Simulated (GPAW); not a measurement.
# SrNbO3 (Pm-3m) in GPAW: equation of state with r2SCAN

Aim: the equation of state of SrNbO3 with r2SCAN.

Program: GPAW 26.7.0. These are calculated values, not measurements. Logs are shortened: lines on timing, memory, paths and dates and some standing lists are left out, and cuts for length are marked. The log counts tension as positive stress, the text compression.

**1. The crystal as given**

Symmetry: Pm-3m, No. 221, cubic system. The conventional cell has a = 4.070 Å, b = 4.070 Å, c = 4.070 Å, α = 90.00°, β = 90.00°, γ = 90.00°. Around Nb (site symmetry m-3m) lie 6 O at 2.03 Å. Around Sr (site symmetry m-3m) lie 12 O at 2.88 Å. Around O (site symmetry 4/mmm) lie 2 Nb at 2.03 Å.

The cell comes from a database or a generator and needn't be the stable form of this composition.

**2. Equation of state, r2SCAN**

run.py reads:

```python
from ase import Atoms
from ase.eos import EquationOfState
from ase.io import Trajectory
from ase.units import GPa
from ase.parallel import parprint
from gpaw import GPAW, PW

atoms = Atoms(['Nb', 'Sr', 'O', 'O', 'O'],
              cell=[[4.0696897567, 0.0, 0.0],
                    [0.0, 4.0696897567, 0.0],
                    [0.0, 0.0, 4.0696897567]],
              scaled_positions=[[0.0, 0.0, 0.0],
                                [0.5, 0.5, 0.5],
                                [0.5, 0.0, 0.0],
                                [0.0, 0.0, 0.5],
                                [0.0, 0.5, 0.0]],
              pbc=True)

traj = Trajectory('eos.traj', 'w')
volumes, energies = [], []
for x in [0.94, 0.96, 0.98, 1.0, 1.02, 1.04, 1.06]:
    a = atoms.copy()
    a.set_cell(atoms.cell * x**(1 / 3), scale_atoms=True)
    calc = GPAW(mode=PW(800),
                xc='MGGA_X_R2SCAN+MGGA_C_R2SCAN',
                kpts={'size': (7, 7, 7), 'gamma': True},
                occupations={'name': 'fermi-dirac', 'width': 0.05},
                nbands=37,
                convergence={'density': 1e-05, 'energy': 1e-05},
                maxiter=150,
                txt=f'eos-{x:.2f}.txt')
    a.calc = calc
    energies.append(a.get_potential_energy(force_consistent=True))
    volumes.append(a.get_volume())
    p = -a.get_stress()[:3].mean() / GPa
    calc.write(f'eos-{x:.2f}.gpw')
    traj.write(a)
    parprint(f'{x:.2f} {volumes[-1]:10.4f} A^3 {energies[-1]:14.6f} eV {p:9.3f} GPa', flush=True)

v0, e0, B = EquationOfState(volumes, energies, eos='birchmurnaghan').fit()
parprint(f'V0 = {v0:.4f} A^3, E0 = {e0:.6f} eV, B0 = {B / GPa:.2f} GPa')
```

Potentials or basis: GPAW PAW data sets (gpaw-data 1.2.1), pw.

On the command line:

```sh
> OMP_NUM_THREADS=1 mpirun -n 4 gpaw python run.py
```

Output:

```text
__  _  _
 | _ |_)|_||  |
 |__||  | ||/\| - 26.7.0

Input parameters:
  mode=PW(ecut=800.0),
  convergence={'density': 1e-05, 'energy': 1e-05},
  kpts=MonkhorstPack(size=(7, 7, 7), gamma=True),
  maxiter=150,
  nbands=37,
  occupations=Occupations(name='fermi-dirac', width=0.05),
  xc=XC(name='MGGA_X_R2SCAN+MGGA_C_R2SCAN')

Diagonalizing LCAO Hamiltonian
Converting LCAO to pw mode
   .---------.
  /|         |
 * |         |
 | |         |
 | |   Sr    |
 O .---------.
 |O         /
 Nb---O----*

Atoms  # Å, Bohr magnetons
|   | symbol |        x |        y |        z |    initial magnetic moments |
|---|--------|----------|----------|----------|-----------------------------|
| 0 |     Nb | 0.000000 | 0.000000 | 0.000000 | ( 0.0000,  0.0000,  0.0000) |
| 1 |     Sr | 1.993306 | 1.993306 | 1.993306 | ( 0.0000,  0.0000,  0.0000) |
| 2 |      O | 1.993306 | 0.000000 | 0.000000 | ( 0.0000,  0.0000,  0.0000) |
| 3 |      O | 0.000000 | 0.000000 | 1.993306 | ( 0.0000,  0.0000,  0.0000) |
| 4 |      O | 0.000000 | 1.993306 | 0.000000 | ( 0.0000,  0.0000,  0.0000) |

Unit cell  # Å
| periodic |        x |        y |        z |  lengths |    angles |
|----------|----------|----------|----------|----------|-----------|
|      yes | 3.986612 | 0.000000 | 0.000000 | 3.986612 | 90.000000 |
|      yes | 0.000000 | 3.986612 | 0.000000 | 3.986612 | 90.000000 |
|      yes | 0.000000 | 0.000000 | 3.986612 | 3.986612 | 90.000000 |

Number of symmetries: 48
Symmetry operations  # r_c * U_cc + t_c -> r_c
|    | kind |            matrix            |
|----|------|------------------------------|
|  0 |  E   |  1, 0, 0,  0, 1, 0,  0, 0, 1 |
|  1 |  σ   |  1, 0, 0,  0, 1, 0,  0, 0,-1 |
|  2 |  σ   |  1, 0, 0,  0, 0, 1,  0, 1, 0 |
|  3 |  C4  |  1, 0, 0,  0, 0, 1,  0,-1, 0 |
|  4 |  C4  |  1, 0, 0,  0, 0,-1,  0, 1, 0 |
|  5 |  σ   |  1, 0, 0,  0, 0,-1,  0,-1, 0 |
|  6 |  σ   |  1, 0, 0,  0,-1, 0,  0, 0, 1 |
|  7 |  C2  |  1, 0, 0,  0,-1, 0,  0, 0,-1 |
|  8 |  σ   |  0, 1, 0,  1, 0, 0,  0, 0, 1 |
|  9 |  C2  |  0, 1, 0,  1, 0, 0,  0, 0,-1 |
| 10 |  C3  |  0, 1, 0,  0, 0, 1,  1, 0, 0 |
| 11 |  S6  |  0, 1, 0,  0, 0, 1, -1, 0, 0 |
| 12 |  S6  |  0, 1, 0,  0, 0,-1,  1, 0, 0 |
| 13 |  C3  |  0, 1, 0,  0, 0,-1, -1, 0, 0 |
| 14 |  C4  |  0, 1, 0, -1, 0, 0,  0, 0, 1 |
| 15 |  S4  |  0, 1, 0, -1, 0, 0,  0, 0,-1 |
| 16 |  C3  |  0, 0, 1,  1, 0, 0,  0, 1, 0 |
| 17 |  S6  |  0, 0, 1,  1, 0, 0,  0,-1, 0 |
| 18 |  σ   |  0, 0, 1,  0, 1, 0,  1, 0, 0 |
| 19 |  C4  |  0, 0, 1,  0, 1, 0, -1, 0, 0 |
| 20 |  C2  |  0, 0, 1,  0,-1, 0,  1, 0, 0 |
| 21 |  S4  |  0, 0, 1,  0,-1, 0, -1, 0, 0 |
| 22 |  S6  |  0, 0, 1, -1, 0, 0,  0, 1, 0 |
| 23 |  C3  |  0, 0, 1, -1, 0, 0,  0,-1, 0 |
| 24 |  S6  |  0, 0,-1,  1, 0, 0,  0, 1, 0 |
| 25 |  C3  |  0, 0,-1,  1, 0, 0,  0,-1, 0 |
| 26 |  C4  |  0, 0,-1,  0, 1, 0,  1, 0, 0 |
| 27 |  σ   |  0, 0,-1,  0, 1, 0, -1, 0, 0 |
| 28 |  S4  |  0, 0,-1,  0,-1, 0,  1, 0, 0 |
| 29 |  C2  |  0, 0,-1,  0,-1, 0, -1, 0, 0 |
| 30 |  C3  |  0, 0,-1, -1, 0, 0,  0, 1, 0 |
| 31 |  S6  |  0, 0,-1, -1, 0, 0,  0,-1, 0 |
| 32 |  C4  |  0,-1, 0,  1, 0, 0,  0, 0, 1 |
| 33 |  S4  |  0,-1, 0,  1, 0, 0,  0, 0,-1 |
| 34 |  S6  |  0,-1, 0,  0, 0, 1,  1, 0, 0 |
| 35 |  C3  |  0,-1, 0,  0, 0, 1, -1, 0, 0 |
| 36 |  C3  |  0,-1, 0,  0, 0,-1,  1, 0, 0 |
| 37 |  S6  |  0,-1, 0,  0, 0,-1, -1, 0, 0 |
| 38 |  σ   |  0,-1, 0, -1, 0, 0,  0, 0, 1 |
| 39 |  C2  |  0,-1, 0, -1, 0, 0,  0, 0,-1 |
| 40 |  σ   | -1, 0, 0,  0, 1, 0,  0, 0, 1 |
| 41 |  C2  | -1, 0, 0,  0, 1, 0,  0, 0,-1 |
| 42 |  C2  | -1, 0, 0,  0, 0, 1,  0, 1, 0 |
| 43 |  S4  | -1, 0, 0,  0, 0, 1,  0,-1, 0 |
| 44 |  S4  | -1, 0, 0,  0, 0,-1,  0, 1, 0 |
| 45 |  C2  | -1, 0, 0,  0, 0,-1,  0,-1, 0 |
| 46 |  C2  | -1, 0, 0,  0,-1, 0,  0, 0, 1 |
| 47 |  i   | -1, 0, 0,  0,-1, 0,  0, 0,-1 |

BZ-sampling:
  Number of BZ points: 343
  Number of IBZ points: 20

  Monkhorst-Pack size: [7, 7, 7]
  Monkhorst-Pack shift: [0, 0, 0]

K-points  # in reciprocal-cell coordinates
|     |                                coordinates |     weight |
|-----|--------------------------------------------|------------|
|   0 | (  0.00000000,   0.00000000,   0.00000000) | 0.00291545 |
|   1 | (  0.14285714,   0.00000000,   0.00000000) | 0.01749271 |
|   2 | (  0.14285714,   0.14285714,   0.00000000) | 0.03498542 |
|   3 | (  0.14285714,   0.14285714,   0.14285714) | 0.02332362 |
|   4 | (  0.28571429,   0.00000000,   0.00000000) | 0.01749271 |
|   5 | (  0.28571429,   0.14285714,   0.00000000) | 0.06997085 |
|   6 | (  0.28571429,   0.14285714,   0.14285714) | 0.06997085 |
|   7 | (  0.28571429,   0.28571429,   0.00000000) | 0.03498542 |
|   8 | (  0.28571429,   0.28571429,   0.14285714) | 0.06997085 |
|   9 | (  0.28571429,   0.28571429,   0.28571429) | 0.02332362 |
| ... |                                            |            |
|  19 | (  0.42857143,   0.42857143,   0.42857143) | 0.02332362 |

Plane wave coefficients: 3266
Cutoff: 800.0 eV

Spin-components: 1 (collinear spins)
Bands:           37
Projectors:      26
Spin-degeneracy: 2
Datatype:        complex128

Parallelization:
  kpt:    4
  domain: 1
  band:   1

Density:
  Valence electrons: 41.0
  Components: 1
  Grid points: [27 27 27]
  Charge: 0.0  # |e|

Potential:
  Grid points: [27 27 27]

species:
  Nb:
    name:    Niobium
    Z:       41.0
    valence: 13
    core:    28
    charge:  0.0  # [|e|]
    compensation charges:
      type: gauss
      rc: 0.40  # [Å]
      lmax: 2
    cutoffs:
      filter: 2.35  # [Å]
      core: 1.51  # [Å]
    projectors
    | kind |    occ | energy [eV] | rcut [Å] |
    |------|--------|-------------|----------|
    |   4s |  2.000 |     -58.361 |    1.323 |
    |   5s |  1.000 |      -3.980 |    1.323 |
    |   4p |  6.000 |     -34.526 |    1.323 |
    |   5p |  0.000 |      -1.111 |    1.323 |
    |   4d |  4.000 |      -3.041 |    1.244 |
    |    d |        |      24.171 |    1.244 |

    Using partial waves for Nb as LCAO basis

  Sr:
    name:    Strontium
    Z:       38.0
    valence: 10
    core:    28
    charge:  0.0  # [|e|]
    compensation charges:
      type: gauss
      rc: 0.40  # [Å]
      lmax: 2
    cutoffs:
      filter: 2.39  # [Å]
      core: 1.85  # [Å]
    projectors
    | kind |    occ | energy [eV] | rcut [Å] |
    |------|--------|-------------|----------|
    |   4s |  2.000 |     -40.883 |    1.291 |
    |   5s |  2.000 |      -3.525 |    1.291 |
    |   4p |  6.000 |     -22.826 |    1.291 |
    |    p |        |       4.386 |    1.291 |
    |    d |        |       0.000 |    1.254 |

    Using partial waves for Sr as LCAO basis

  O:
    name:    Oxygen
    Z:       8.0
    valence: 6
    core:    2
    charge:  0.0  # [|e|]
    compensation charges:
      type: gauss
      rc: 0.21  # [Å]
      lmax: 2
    cutoffs:
      filter: 1.17  # [Å]
      core: 0.83  # [Å]
    projectors
    | kind |    occ | energy [eV] | rcut [Å] |
    |------|--------|-------------|----------|
    |   2s |  2.000 |     -23.961 |    0.688 |
    |   2p |  4.000 |      -9.029 |    0.598 |
    |    s |        |       3.251 |    0.688 |
    |    p |        |      18.182 |    0.598 |
    |    d |        |       0.000 |    0.619 |

    Using partial waves for O as LCAO basis

Reference energy: -196525.474700  # eV

eigensolver:
  PPCG
  Converge bands: occupied
  niter=2

density mixing:
  MSR1-Mixer
  Pratt-step length: 0.05
  Maximum mixing coefficient: 0.75
  Old densities: 10
  SVD Regularization: 0.005
  Good broyden scale: 1.0
  Trust region scale: 1.0
  Backstep threshold: 4.0
  History deletion threshold: 6.0
  Fourier metric: weight=20.0, sigma=0.015

occupation numbers:
  Fermi-Dirac:
    width: 0.0500  # eV

poisson solver:
  ecut: 6400.0  # eV

xc functional:
  name: MGGA_X_R2SCAN+MGGA_C_R2SCAN with 2 nearest neighbor stencil

convergence criteria:
[... 6 lines left out ...]
|iter     | |      energy | eigst |  dens |
|---------|-|-------------|-------|-------|
|iter:   1| |  -90.099925 | +0.45 |       |
|iter:   2| |  -72.744877 | -1.17 | -0.86 |
|iter:   3| |  -69.201634 | -0.44 | -0.91 |
|iter:   4| |  -68.568515 | -1.41 | -1.30 |
|iter:   5| |  -68.583718 | -2.64 | -1.73 |
|iter:   6| |  -68.580037 | -3.81 | -2.52 |
|iter:   7| |  -68.580385 | -4.64 | -2.79 |
|iter:   8| |  -68.580378c| -5.70 | -3.45 |
|iter:   9| |  -68.580381c| -6.68 | -4.06 |
|iter:  10| |  -68.580381c| -7.77c| -4.94 |
|iter:  11| |  -68.580381c| -8.40c| -5.61c|

Converged in 11 steps
Energy contributions relative to reference atoms: (reference = -196525.474700)

Energy contributions:
  Kinetic:          38.006574
  Coulomb:         -41.321840
  Zero:             -0.285747
  External:          0.000000
  Xc:              -64.975045
  Entropy:          -0.008646
  Spinorbit:         0.000000
  ----------------------------
  Free energy:     -68.584704
  Extrapolated:    -68.580381

dipole moment: (-36.993837, -36.993837, -36.993837)  # |e|*Ang

Fermi level: 10.509
Eigenvalues  # (at kpt = [0.000, 0.000, 0.000])
| band index |      eig [eV] | occ [0-2] |
|------------|---------------|-----------|
|          0 |       -48.114 |     2.000 |
|        ... |               |           |
|         15 |         5.188 |     2.000 |
|         16 |         5.188 |     2.000 |
|         17 |         5.985 |     2.000 |
|         18 |         5.985 |     2.000 |
|         19 |         5.985 |     2.000 |
|         20 |         9.348 |     2.000 |
[... 8 lines left out ...]
|         29 |        15.800 |     0.000 |
|         30 |        15.800 |     0.000 |
|        ... |               |           |
|         36 |        27.943 |     0.000 |

No gap
No difference between direct/indirect transitions

Stress tensor  # eV/Ang^3
|         x |         y |         z |
|-----------|-----------|-----------|
| -0.040331 |  0.000000 |  0.000000 |
|  0.000000 | -0.040331 |  0.000000 |
|  0.000000 |  0.000000 | -0.040331 |

# Writing to eos-0.94.gpw (mode='')
```

Run time: 3.9 min. Hardware: 4 MPI ranks of Arm Neoverse V2, shared host; peak memory 0.9 GiB.

What came out:

- Equilibrium volume: 13.10 Å³/atom (rough: see the caveat)
- Bulk modulus: 181 GPa (rough)

Energy against volume, from the lowest point:
| volume (Å³/atom) | energy (meV/atom) |
| --- | --- |
| 12.672 | 7.91 |
| 12.942 | 0.53 |
| 13.211 | 0.00 |
| 13.481 | 5.62 |
| 13.750 | 16.72 |
| 14.020 | 32.79 |
| 14.290 | 54.47 |

Caveat: the fit is doubtful: noisy points or a state that changes with volume; the PAW data sets were made with another functional, which shifts forces and pressure a little.
